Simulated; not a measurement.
Theory: DFT PBE, scalar-relativistic, plane waves, PAW. Settings: cutoff 420 eV, Γ-centred meshes spaced at most about 0.3 Å⁻¹ (2π included), Gaussian smearing. No spin polarisation.

These are static total energies at zero pressure.

Two relaxed structures of SnCl2:

A.

Space group R-3m:H (No. 166). a = 4.307 Å, b = 4.307 Å, c = 19.419 Å, α = 90.00°, β = 90.00°, γ = 120.00°
```csv
atom,site,symmetry,x,y,z
Sn,3a,-3m,0.0000,0.0000,0.0000
Cl,6c,3m,0.6667,0.3333,0.0761
```

B.

Space group I4/mmm (No. 139). a = 5.091 Å, b = 5.091 Å, c = 16.032 Å, α = 90.00°, β = 90.00°, γ = 90.00°
| atom | site | symmetry | x | y | z |
| --- | --- | --- | --- | --- | --- |
| Sn | 4e | 4mm | 0.0000 | 0.0000 | 0.2939 |
| Cl | 8g | 2mm. | 0.0000 | 0.5000 | 0.3615 |

**Question.** Which form is favoured at zero pressure, and by what margin per atom?

**Answer.** A is lower, by 130 meV/atom. A has the cadmium chloride type, space group R-3m (No. 166), 34.7 Å³/atom and a gap of 2.34 eV on its mesh; B has space group I4/mmm (No. 139), 34.6 Å³/atom and a gap of 2.30 eV. Counting Cl atoms around Sn (those within 1.25 times the shortest such distance or 1.15 times the sum of covalent radii, 1.27 where that leaves under three; the shortest distance is added where it exceeds 1.18 times the sum of covalent radii), A has Sn 6 from 2.9 Å and B has Sn 4. Both come from invented guesses. The lowest form computed isn't among them: it has space group Pnma (No. 62), 30.7 Å³/atom, is reached from a Materials Project cell and lies 26 meV/atom below the best shown.

No dispersion correction is applied, so the spacing and binding between layers, chains or molecules are poorly described (R-3m, I4/mmm), and this can change margins and order among such cells. Kohn–Sham gaps at this level usually fall short of measured ones. Cells relaxed within their symmetry can be saddle points. Some structure types and database cells were kept out of the candidates from the start, so a known form may be missing.
